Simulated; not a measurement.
**Se: squeezing one contact**

One table from this session's results is given with a row withheld; the runs are named, their logs left out.

Computed with an electronic-structure code (DFT r²SCAN, with the methods named in each step, unless a step's input says otherwise).

3 further runs of the same task are left out: 3 that didn't finish.

## The starting structure

It takes space group P3_121 (No. 152, trigonal). Conventional cell: a = 4.505 Å, b = 4.505 Å, c = 4.979 Å, α = 90.00°, β = 90.00°, γ = 120.00°. Se (site symmetry 2) has 2 Se at 2.38 Å as nearest neighbours.

Structure file:

```
CELL_PARAMETERS angstrom
4.50482 0.00000 0.00000
-2.25241 3.90129 0.00000
0.00000 0.00000 4.97880
ATOMIC_POSITIONS crystal
Se 0.21789 0.00000 0.33333
Se 0.00000 0.21789 0.66667
Se 0.78211 0.78211 0.00000
```

Atoms are numbered in the order of the input: Se1, Se2, Se3.

The first run:

Contents of input.yaml:

```yaml
crystal:
  lattice:
    - [4.5048207049, 0.0, 0.0]
    - [-2.2524103524, 3.9012891699, 0.0]
    - [0.0, 0.0, 4.9787963167]
  atoms:
    - { symbol: Se, position: [0.21789298, 0.0, 0.3333333333] }
    - { symbol: Se, position: [0.0, 0.21789298, 0.6666666667] }
    - { symbol: Se, position: [0.78210702, 0.78210702, 0.0] }
kpoints:
  mp_grid: { grid: [6, 6, 5] }
scf:
  occupations: { method: fermi_dirac, width: 0.03 }
hamiltonian:
  xc: r2scan
  pseudopotentials: { kind: all_electron, lapw: { basis_error: 0.001 } }
output:
  forces: true
  stress: true
  eigenvalues: true
  populations: true
```

Started as:

```sh
$ dft run input.yaml --threads 1 --pin off --max-ram 3072MiB --backend cpu --events-out ev --progress --plain --runs-dir out
```

Steps of the session up to this table: The bond as given, LAPW; Shortest bond scaled by 1, crystal datasets; Shortest bond scaled by 0.94, LAPW; Shortest bond scaled by 0.82, LAPW; Shortest bond scaled by 0.76, LAPW.

One of the session's tables, all rows but one given; the rest of the session is left out.

| method | length (Å) | F from the given length (eV/cell) | force along the bond (eV/Å) | pressure (GPa) | gap on the k mesh (eV) | largest force (eV/Å) |
| --- | --- | --- | --- | --- | --- | --- |
| LAPW | 1.806 | 3.497 | 19.506 | 23.06 | 0.94 | 19.512 |
| LAPW | 1.948 | 1.478 | 9.785 | 12.60 | 1.20 | 9.791 |
| LAPW | 2.233 | 0.097 | 1.538 | 2.27 | 1.54 | 1.540 |
| LAPW | 2.376 | 0.000 | -0.017 | 0.03 | 1.76 | 0.027 |
| PAW | 1.521 | 13.984 | 61.314 | 59.24 | 0.84 | 61.317 |
| PAW | 1.806 | ? | ? | ? | ? | ? |
| PAW | 1.948 | 1.477 | 9.775 | 12.58 | 1.19 | 9.781 |
| PAW | 2.233 | 0.096 | 1.535 | 2.25 | 1.53 | 1.537 |
| PAW | 2.376 | 0.000 | -0.020 | 0.00 | 1.75 | 0.032 |
| PAW (cutoff 1000 eV) | 1.521 | – | 61.267 | 59.20 | 0.84 | 61.270 |
| crystal datasets | 2.376 | – | -0.017 | 0.03 | 1.76 | 0.027 |

**Question.** Estimate the row for PAW, 1.806.

The run gave: F from the given length (eV/cell): 3.485; force along the bond (eV/Å): 19.266; pressure (GPa): 22.80; gap on the k mesh (eV): 0.93; largest force (eV/Å): 19.272.

To keep in mind: Warnings in the runs' records: crystal datasets made.

Time and hardware: 11 timed runs behind this (inputs of 3 atoms) took 14 s to 4.5 min of wall time each (median 41 s), on one thread of AMD EPYC 7B13 (Zen 3). The hosts were shared with other jobs. The program was a development build.
